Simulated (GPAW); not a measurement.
Crystal: CuI.

```
I Cu
1.0
     4.31000    0.00000    0.00000
    -2.15500    3.73257    0.00000
     0.00000    0.00000    7.09000
I Cu
2 2
Direct
  0.66667 0.33333 0.88500
  0.33333 0.66667 0.38500
  0.66667 0.33333 0.50000
  0.33333 0.66667 0.00000
```

Measurements of this composition are mostly on another form, of space group No. 216.

Base run:

```yaml
Program: GPAW 26.7.0
Functional: r2SCAN
Potentials_or_basis: GPAW PAW data sets (gpaw-data 1.2.1)
Cutoff: 600 eV
Basis: pw
k_mesh: 6 × 6 × 3
Occupations: fermi-dirac, width 0.05 eV
Spin: no spin polarisation
```

Its results: band gap on the k mesh 1.58 eV, direct; pressure -1.0 GPa; largest force 0.164 eV/Å.

Problem. The run is repeated on the same cell with these changes: functional from r2SCAN to PBEsol; potentials or basis from GPAW PAW data sets (gpaw-data 1.2.1) to PAW data sets generated in the run's folder for this functional. What comes out?

Solution. Band gap on the k mesh 1.01 eV, direct; pressure -2.6 GPa; largest force 0.147 eV/Å.

Caveats: with these Cu and Au data sets, volumes or pressures lay over 1.5 % or 2 GPa off other programs in two to four cells of ten; spin-orbit coupling is left out, which moves the levels of the heavy elements; the PAW data sets were made with another functional, which shifts forces and pressure a little (some runs).

Wall time of the runs with 4 atoms in the input: PBEsol band structure, 5.1 min; r2SCAN band structure, 15 min. They ran on one thread of AMD EPYC 7571. Each time covers all that its run computed. The hosts were shared with other jobs.
